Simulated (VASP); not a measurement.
## BiBrO under changes of volume

One of the cells (21.056 Å³/atom); the others are scaled copies at fixed shape and fractional positions:

```
Bi Br O
1.0
     3.94193    0.00000    0.00000
     0.00000    3.94193    0.00000
     0.00000    0.00000    8.13049
Bi Br O
2 2 2
Direct
  0.50000 0.00000 0.84600
  0.00000 0.50000 0.15400
  0.50000 0.00000 0.34700
  0.00000 0.50000 0.65300
  0.50000 0.50000 0.00000
  0.00000 0.00000 0.00000
```

| Item | Value |
| --- | --- |
| Program | VASP 6.6.1 |
| Functional | PBEsol |
| Potentials or basis | VASP PAW PBE potentials, release 64 (Bi_d, Br, O) |
| Cutoff | 520 eV |
| k mesh | 7 × 7 × 4 |
| Occupations | fermi-dirac, width 0.05 eV |
| Spin | no spin polarisation |

| volume (Å³/atom) | energy over the lowest point (meV/atom) | pressure (GPa) | gap on the mesh (eV) | largest force (eV/Å) |
| --- | --- | --- | --- | --- |
| 19.405 | 23.31 | 6.5 | 2.08 | 1.007 |
| 19.818 | 9.34 | 4.1 | 2.08 | 0.719 |
| 20.231 | ? | ? | ? | ? |
| 21.056 | 0.00 | -1.6 | 2.07 | 0.201 |
| 21.469 | 5.91 | -3.2 | 2.06 | 0.264 |
| 21.882 | 15.57 | -4.5 | 2.05 | 0.428 |

Question: What does the run at 20.231 Å³/atom give?

Answer: Energy over the lowest point 1.21 meV/atom; pressure 2.0 GPa; gap on the mesh 2.08 eV; largest force 0.453 eV/Å.

Worked out: A Birch-Murnaghan fit of order 3 (a polynomial in V^(-2/3)) to the other rows has its minimum at 20.69 Å³/atom with B0 = V·E''(V) = 90 GPa and B' = 4.5 at fixed shape and positions, which overstates the stiffness. It gives 1.20 meV/atom at 20.231 Å³/atom, against the run's 1.21, and -dE/dV = 2.1 GPa, against 2.0. A straight line through the other rows of the gap, of slope -0.237 eV per unit of ln V, gives 2.07 eV, against the run's 2.08.

Energies are extrapolated to zero smearing.

Caveats: the PAW data sets were made with another functional, which shifts forces and pressure a little; spin-orbit coupling is left out, which as a rule narrows the gap of such compounds by several tenths of an eV; an odd mesh through Γ misses points on the zone boundary, where band edges often lie.

Run times: 6 timed runs behind this (PBEsol equation of state; inputs of 6 atoms) needed 36 to 45 s of wall time each (median 43 s), on 2 MPI ranks of Intel Xeon 6975P-C (Granite Rapids). Launch command: `mpirun -np 2 vasp_std > vasp.out`. The hosts were shared, so the times are rough.
